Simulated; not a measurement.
**How much do the gradients of VAgO₃ depend on the method?**

Cell: an entry of the Crystallography Open Database (COD), its atoms then relaxed with PBE in this cell.

Space group C2/c (No. 15); a = 10.4370, b = 9.8970, c = 5.5320 Å, β = 99.69°.

| site | Wyckoff | site symmetry | x | y | z |
| --- | --- | --- | --- | --- | --- |
| V | 8f | 1 | 0.8050 | 0.9158 | 0.2172 |
| Ag5 | 4e | 2 | 0.5000 | 0.7283 | 0.2500 |
| Ag7 | 4e | 2 | 0.5000 | 0.0908 | 0.2500 |
| O9 | 8f | 1 | 0.3682 | 0.2737 | 0.3432 |
| O13 | 8f | 1 | 0.6421 | 0.9089 | 0.1700 |
| O17 | 8f | 1 | 0.8572 | 0.0538 | 0.4259 |

One atom of each set is listed; the run and its k-mesh use a cell of 20 atoms with edges of 7.19, 7.19, 5.53 Å.

First run. All values are calculated (DFT, PBE, plane waves and PAW, scalar-relativistic, 420 eV cutoff, Γ-centred 4×4×5 k-points, Fermi–Dirac smearing 0.02 eV), not measured.

| site | V_zz (10²¹ V/m²) | η |
| --- | --- | --- |
| V | -4.24 | 0.33 |
| Ag5 | 1.15 | 0.76 |
| Ag7 | 4.09 | 0.17 |
| O9 | -4.32 | 0.06 |
| O13 | -2.92 | 0.17 |
| O17 | -3.82 | 0.38 |

Second run. The same atoms and settings, except that the functional is r2SCAN and the cutoff is 500 eV.

Problem. Given the first result, estimate the second.

Solution. 

```json
{"site": "V", "V_zz": "-4.02", "η": "0.32", "change of V_zz": "+0.22"}
{"site": "Ag5", "V_zz": "-1.39", "η": "0.79", "change of V_zz": "–"}
{"site": "Ag7", "V_zz": "4.87", "η": "0.19", "change of V_zz": "+0.78"}
{"site": "O9", "V_zz": "-4.31", "η": "0.04", "change of V_zz": "+0.01"}
{"site": "O13", "V_zz": "-3.07", "η": "0.21", "change of V_zz": "-0.15"}
{"site": "O17", "V_zz": "-3.91", "η": "0.45", "change of V_zz": "-0.09"}
```

The largest change of V_zz along a kept axis is on Ag7, from 4.09 to 4.87. In per cent, |V_zz| changes by -5 on V, +19 on Ag, 0 to +5 on O (all sites that start above 0.5, bar those whose gradient vanishes or changes sign or whose main axis turns by over 40°). On Ag5 the largest principal value lies along another axis in the second run, so the two V_zz can't be compared directly.

Without spin–orbit coupling (the program notes it for Ag) the gradients can shift by some per cent, and by up to a factor of two, as the program warns.
For the second run: The largest force is 0.5 eV/Å, so the atoms aren't at the calculated equilibrium and relaxing them would move these values.

Cost: of two timed runs behind this (inputs of 20 atoms), the shorter took 2.2 min of wall time and the longer 4.9 min, on one thread of AMD EPYC 7R13 (Zen 3). Launch command: `dft run input.yaml --threads 1 --pin off --max-ram 3072MiB --backend cpu --events-out ev --progress --plain --runs-dir out`. The hosts were shared with other jobs. The program was a development build.
